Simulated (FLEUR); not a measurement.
KI:

```
I K
1.0
     4.29120    0.00000    0.00000
     0.00000    4.29120    0.00000
     0.00000    0.00000    4.29120
I K
1 1
Direct
  0.50000 0.50000 0.50000
  0.00000 0.00000 0.00000
```

Measurements of this composition are mostly on another form, of space group No. 225.

```yaml
Program: FLEUR MaX-R8.1 (patched build s14)
Task: single point
Functional: PBE
Potentials_or_basis: all-electron
Basis: FLAPW
Kmax: 3.8 1/bohr
k_mesh: 6 × 6 × 6
Occupations: fermi-dirac, width 0.05 eV
Spin: no spin polarisation
Gmax: 11.8 1/bohr
Muffin-tin_radii: I 2.66, K 2.66 bohr
lmax: I 11, K 11
Local_orbitals_a_species: I 6, K 5
Max_iterations: 60
Mixing_factor: 0.05
Mixer: Anderson
Mixer_history: 15
Density_convergence: 1e-05 me/bohr^3
```

On this cell: largest force zero by symmetry; band gap on the k mesh 3.33 eV, indirect (least direct gap 3.69 eV).

The same run follows on a disturbed copy (atoms moved at random, drawn with an rms of 0.05 Å):

```
CELL_PARAMETERS angstrom
4.29120 0.00000 0.00000
0.00000 4.29120 0.00000
0.00000 0.00000 4.29120
ATOMIC_POSITIONS crystal
I 0.50744 0.48678 0.49268
K 0.00179 0.00692 0.00960
```

Question: What does the disturbed cell give?

Answer: The energy moves by +1.9 meV/atom; largest force 0.065 eV/Å; band gap on the k mesh 3.34 eV, indirect (least direct gap 3.70 eV).

Forces in eV/Å, atoms in the order of the input:
```
I   -0.014  0.049  0.041
K    0.014 -0.048 -0.041
```

Caveats: spin-orbit coupling is left out, which moves the levels of the heavy elements.

A k mesh can miss the band edges.

Run times: of two timed runs behind this (PBE single point; inputs of 2 atoms), the shorter needed 45 s of wall time and the longer 7.9 min, on one thread of AMD EPYC 7B13 (Zen 3). Launch command: `inpgen -f crystal.txt -profile fastHighL; fleur`. The hosts were shared with other jobs, which can slow a run.
